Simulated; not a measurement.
Input of a run:

Contents of input.yaml:

```yaml
crystal:
  lattice:
    - [3.067, 0.0, 0.0]
    - [0.0, 3.067, 0.0]
    - [0.0, 0.0, 3.067]
  atoms:
    - { symbol: Ru, position: [0.0, 0.0, 0.0] }
    - { symbol: Ti, position: [0.5, 0.5, 0.5] }
hamiltonian:
  xc: pbe
  pseudopotentials: { kind: paw }
kpoints:
  mp_grid: { grid: [7, 7, 7] }
scf:
  occupations: { method: fermi_dirac, width: 0.05 }
output:
  forces: true
  stress: true
elastic:
  mode: relaxed_ion
  stencil: two_point
```

Potentials or basis: built-in PAW.

Launch:

```sh
$ dft run input.yaml --threads 2 --pin off --max-ram 5632MiB --backend cpu --events-out ev --progress --plain --runs-dir out
```

(1) Estimate the elastic constants C11, C12, C44.

(2) Predict the Voigt bulk modulus.

(3) Predict the band gap on the k mesh.

(4) Estimate the pressure.

Answers

(1) 429, 131, 87 GPa.

(2) 230 GPa.

(3) none (metal or under the smearing width).

(4) 3.6 GPa.

Caveat: the cell is more than 3 GPa from zero pressure, which shifts response properties; elastic constants of metals need much finer meshes, so these are rough.

Timing: the PBE elastic-constant run behind this (2 atoms in its input) took 9.2 s of wall time on 2 threads of Intel Xeon at 2.5 GHz (Skylake/Cascade Lake), with a peak memory of 0.37 GiB. The host was shared, and the program was a development build.
